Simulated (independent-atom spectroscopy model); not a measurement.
YCuO₂: calculated X-ray and electron spectroscopy data

Density 4.953 g/cm³ (from a cell in the Crystallography Open Database); formula mass 184 g/mol; mass fractions Y 48.2 %, Cu 34.5 %, O 17.3 %.

**Photon attenuation.** Mixture-rule values, computed from tabulated elemental coefficients (Elam et al. 2002): photoabsorption, coherent and incoherent scattering.

| hν (keV) | μ/ρ (cm²/g) | half-value layer (mm) | photo (%) | coherent (%) | incoherent (%) |
| --- | --- | --- | --- | --- | --- |
| 12.9 | 55.51 | 0.0252 | 97.7 | 2.1 | 0.2 |
| 15 | 36.81 | 0.0380 | 97.1 | 2.6 | 0.3 |
| 17.48 | 63.52 | 0.0220 | 98.6 | 1.2 | 0.2 |
| 31.2 | 13.53 | 0.103 | 96.5 | 2.6 | 0.9 |
| 40 | 6.850 | 0.204 | 94.7 | 3.4 | 1.9 |
| 59.54 | 2.313 | 0.605 | 89.0 | 5.3 | 5.7 |
| 113 | 0.4728 | 2.96 | 65.4 | 8.4 | 26.1 |
| 122.1 | 0.4020 | 3.48 | 61.1 | 8.6 | 30.3 |
| 150 | 0.2733 | 5.12 | 48.6 | 8.7 | 42.7 |
| 356 | 0.1052 | 13.3 | 10.2 | 4.3 | 85.4 |

**Core-loss edges.** Calculated core-loss signals from Born partial cross sections, each subshell integrated from its own tabulated edge; fine structure, white lines and giant resonances are missing. Listed are K, p, d and f edges from 35 to 3200 eV; where a pair is split by more than 0.35 of the window only the lower edge is given, and overlap of windows is ignored.

Conditions: 300 keV beam, collection semi-angle 50 mrad, window 200 eV.

```csv
edge (eV),assignment,relative intensity,cross section (b)
75,"Cu M2,3",53.0,42900
156,"Y M4,5",100.0,81000
299,"Y M2,3",12.5,10100
532,O K,7.2,2940
933,"Cu L2,3",4.3,3500
2080,Y L3,0.51,410
```

**Electron mean free paths.** Computed with TPP-2M (inelastic) and free-atom Dirac partial waves (elastic, transport); the effective attenuation length for overlayers is L = λ(1 − 0.738 ω) with albedo ω = λ/(λ + λ_tr). The TPP-2M gap parameter is set to 0, which shortens the paths if the solid is an insulator. Both formulas are extrapolated above 2 keV.

TPP-2M valence count per formula unit: 26; free-electron plasmon energy 24.1 eV.

| energy (eV) | inelastic λ (nm) | elastic (nm) | transport (nm) | albedo | attenuation length (nm) |
| --- | --- | --- | --- | --- | --- |
| 100 | 0.508 | 0.312 | 0.857 | 0.372 | 0.369 |
| 200 | 0.668 | 0.456 | 1.32 | 0.337 | 0.502 |
| 500 | 1.18 | 0.762 | 3.03 | 0.280 | 0.933 |
| 641 | 1.40 | 0.879 | 4.03 | 0.258 | 1.13 |
| 700 | 1.49 | 0.924 | 4.46 | 0.251 | 1.22 |
| 1400 | 2.52 | 1.40 | 10.9 | 0.188 | 2.17 |
| 1510 | 2.68 | 1.47 | 12.1 | 0.182 | 2.32 |
| 5000 | 7.07 | 3.24 | 69.7 | 0.092 | 6.59 |

**Photoelectron survey.** Simulated without chemical shifts from Dirac-Slater cross sections, dipole angular factors and TPP-2M paths; analyser transmission is flat. The TPP-2M gap parameter is set to 0, which shortens the paths if the solid is an insulator. Listed are full shells bound by more than 14 eV, with kinetic energy above 150 eV and area above 1 % of the strongest (a doublet is listed only if both partners pass the cuts on binding and kinetic energy, and then whole if its stronger partner passes 1 %); Auger lines and the 2s levels of N, O and F are left out, and shallow levels are bands in real solids.

Conditions: photon energy 1486.7 eV, 90° between source and analyser.

```
binding energy (eV)  assignment  relative intensity
               23.1     Y 4p3/2                 7.7
               24.4     Y 4p1/2                 4.0
               43.8        Y 4s                 4.4
               75.1    Cu 3p3/2                20.1
               77.3    Cu 3p1/2                10.4
              122.5       Cu 3s                12.5
              155.8     Y 3d5/2                38.3
              157.7     Y 3d3/2                26.5
              298.8     Y 3p3/2                52.0
              310.6     Y 3p1/2                26.4
              392.0        Y 3s                22.0
              532.0        O 1s                57.5
              932.7    Cu 2p3/2               100.0
              952.3    Cu 2p1/2                50.2
             1096.7       Cu 2s                29.3
```
